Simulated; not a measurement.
## Relaxation of Zn$_{15}$HgF$_{32}$

Computed with DFT PBE, scalar-relativistic, plane waves, PAW. (420 eV cutoff, 2×2×2 k-mesh, shifted by half a step, Gaussian smearing of 0.01 eV, no spin polarisation)

What was changed: Hg on a Zn site (Wyckoff letter a), charge +0, atoms relaxed at the host's cell.

Spin–orbit coupling is left out, which can shift energies with elements as heavy as these.

In a supercell of 48 atoms the defect feels its periodic images.

Spin polarisation was left out.

Command:

```bash
dft run input.yaml --threads 4 --pin off --max-ram 6144MiB --backend cpu --events-out ev --progress --plain --runs-dir out
```

Input:

```yaml
crystal:
  lattice:
    - [-4.7998656162, -4.7998656162, 6.3509535801]
    - [-4.7998656162, 4.7998656162, -6.3509535801]
    - [4.7998656162, -4.7998656162, -6.3509535801]
  atoms:
    - { symbol: Hg, position: [0.0, 0.375, 0.875] }
    - { symbol: Zn, position: [0.0, 0.125, 0.625] }
    - { symbol: Zn, position: [0.0, 0.875, 0.375] }
    - { symbol: Zn, position: [0.0, 0.625, 0.125] }
    - { symbol: Zn, position: [0.5, 0.375, 0.375] }
    - { symbol: Zn, position: [0.5, 0.125, 0.125] }
    - { symbol: Zn, position: [0.5, 0.875, 0.875] }
    - { symbol: Zn, position: [0.5, 0.625, 0.625] }
    - { symbol: Zn, position: [0.5, 0.25, 0.75] }
    - { symbol: Zn, position: [0.5, 0.0, 0.5] }
    - { symbol: Zn, position: [0.5, 0.75, 0.25] }
    - { symbol: Zn, position: [0.5, 0.5, 0.0] }
    - { symbol: Zn, position: [0.0, 0.25, 0.25] }
    - { symbol: Zn, position: [0.0, 0.0, 0.0] }
    - { symbol: Zn, position: [0.0, 0.75, 0.75] }
    - { symbol: Zn, position: [0.0, 0.5, 0.5] }
    - { symbol: F, position: [0.804375517, 0.4021877585, 0.9021877585] }
    - { symbol: F, position: [0.804375517, 0.1521877585, 0.6521877585] }
    - { symbol: F, position: [0.804375517, 0.9021877585, 0.4021877585] }
    - { symbol: F, position: [0.804375517, 0.6521877585, 0.1521877585] }
    - { symbol: F, position: [0.304375517, 0.4021877585, 0.4021877585] }
    - { symbol: F, position: [0.304375517, 0.1521877585, 0.1521877585] }
    - { symbol: F, position: [0.304375517, 0.9021877585, 0.9021877585] }
    - { symbol: F, position: [0.304375517, 0.6521877585, 0.6521877585] }
    - { symbol: F, position: [1.0, 0.2228122415, 0.0271877585] }
    - { symbol: F, position: [1.0, 0.9728122415, 0.7771877585] }
    - { symbol: F, position: [1.0, 0.7228122415, 0.5271877585] }
    - { symbol: F, position: [1.0, 0.4728122415, 0.2771877585] }
    - { symbol: F, position: [0.5, 0.2228122415, 0.5271877585] }
    - { symbol: F, position: [0.5, 0.9728122415, 0.2771877585] }
    - { symbol: F, position: [0.5, 0.7228122415, 0.0271877585] }
    - { symbol: F, position: [0.5, 0.4728122415, 0.7771877585] }
    - { symbol: F, position: [0.195624483, 0.5978122415, 0.0978122415] }
    - { symbol: F, position: [0.195624483, 0.3478122415, 0.8478122415] }
    - { symbol: F, position: [0.195624483, 0.0978122415, 0.5978122415] }
    - { symbol: F, position: [0.195624483, 0.8478122415, 0.3478122415] }
    - { symbol: F, position: [0.695624483, 0.5978122415, 0.5978122415] }
    - { symbol: F, position: [0.695624483, 0.3478122415, 0.3478122415] }
    - { symbol: F, position: [0.695624483, 0.0978122415, 0.0978122415] }
    - { symbol: F, position: [0.695624483, 0.8478122415, 0.8478122415] }
    - { symbol: F, position: [1.0, 0.5271877585, 0.7228122415] }
    - { symbol: F, position: [1.0, 0.2771877585, 0.4728122415] }
    - { symbol: F, position: [1.0, 0.0271877585, 0.2228122415] }
    - { symbol: F, position: [1.0, 0.7771877585, 0.9728122415] }
    - { symbol: F, position: [0.5, 0.5271877585, 0.2228122415] }
    - { symbol: F, position: [0.5, 0.2771877585, 0.9728122415] }
    - { symbol: F, position: [0.5, 0.0271877585, 0.7228122415] }
    - { symbol: F, position: [0.5, 0.7771877585, 0.4728122415] }
  host:
    lattice:
      - [4.7998656162, 0.0, 0.0]
      - [0.0, 4.7998656162, 0.0]
      - [0.0, 0.0, 3.17547679]
    atoms:
      - { symbol: Zn, position: [0.5, 0.5, 0.5] }
      - { symbol: Zn, position: [0.0, 0.0, 0.0] }
      - { symbol: F, position: [0.695624483, 0.695624483, 0.0] }
      - { symbol: F, position: [0.804375517, 0.195624483, 0.5] }
      - { symbol: F, position: [0.304375517, 0.304375517, 0.0] }
      - { symbol: F, position: [0.195624483, 0.804375517, 0.5] }
basis:
  ecutwfc: 420
  xc_grid: 2
kpoints:
  mp_grid: { grid: [2, 2, 2], shift: [0.5, 0.5, 0.5] }
hamiltonian:
  xc: pbe
scf:
  occupations: { method: gaussian, width: 0.01 }
output:
  forces: true
  stress: false
  eigenvalues: true
  charged_corrections:
    defect_position: [0.0, 0.375, 0.875]
    epsilon: [[9.3096, 0.0, 0.0], [0.0, 9.3096, 0.0], [0.0, 0.0, 7.1905]]
  write_density: true
  write_potential: true
  elf: true
  volumetric_format: npy
relax:
  adjacent_minimum: "off"
  f_tol: 0.025
  max_steps: 45
```

F is the free energy.

Steps:

| step | F − F(1) (eV) | largest force component (eV/Å) |
| --- | --- | --- |
| 1 | 0.0000 | 2.661 |
| 2 | -1.7502 | 0.534 |
| 3 | -1.8587 | 0.142 |
| 4 | -1.8807 | 0.037 |
| 5 | -1.8816 | 0.018 |

Relaxed structure:

```
CELL_PARAMETERS angstrom
-4.79987 -4.79987 6.35095
-4.79987 4.79987 -6.35095
4.79987 -4.79987 -6.35095
ATOMIC_POSITIONS crystal
Hg 0.00000 0.37500 0.87500
Zn 0.00000 0.11938 0.61938
Zn 0.00000 0.87500 0.37500
Zn 0.00000 0.63062 0.13062
Zn 0.50000 0.37500 0.37500
Zn 0.50000 0.12500 0.12500
Zn 0.50000 0.87500 0.87500
Zn 0.50000 0.62500 0.62500
Zn 0.49579 0.24907 0.74907
Zn 0.49579 0.99672 0.49672
Zn 0.50421 0.75328 0.25328
Zn 0.50421 0.50093 0.00093
Zn 0.00000 0.24551 0.25776
Zn 0.00000 0.99224 0.00449
Zn 0.00000 0.75776 0.74551
Zn 0.00000 0.50449 0.49224
F 0.79199 0.41273 0.91273
F 0.79199 0.12926 0.62926
F 0.80265 0.89930 0.39930
F 0.80265 0.65334 0.15334
F 0.30448 0.39919 0.40478
F 0.30448 0.14971 0.15530
F 0.30448 0.90478 0.89919
F 0.30448 0.65530 0.64971
F 0.00000 0.20883 0.04117
F 0.00000 0.97421 0.77895
F 0.00000 0.72767 0.52233
F 0.00000 0.47105 0.27579
F 0.50827 0.22639 0.53188
F 0.50000 0.97439 0.27561
F 0.49173 0.71812 0.02361
F 0.50000 0.47439 0.77561
F 0.20801 0.62074 0.12074
F 0.20801 0.33727 0.83727
F 0.19735 0.09666 0.59666
F 0.19735 0.85070 0.35070
F 0.69552 0.60029 0.59470
F 0.69552 0.35081 0.34522
F 0.69552 0.09470 0.10029
F 0.69552 0.84522 0.85081
F 0.00000 0.54117 0.70883
F 0.00000 0.27895 0.47421
F 0.00000 0.02233 0.22767
F 0.00000 0.77579 0.97105
F 0.49173 0.52361 0.21812
F 0.50000 0.27561 0.97439
F 0.50827 0.03188 0.72639
F 0.50000 0.77561 0.47439
```

The run converged. The run took 94 s on 4 threads of Arm Neoverse V1, on a shared host, peak memory 2.2 GiB.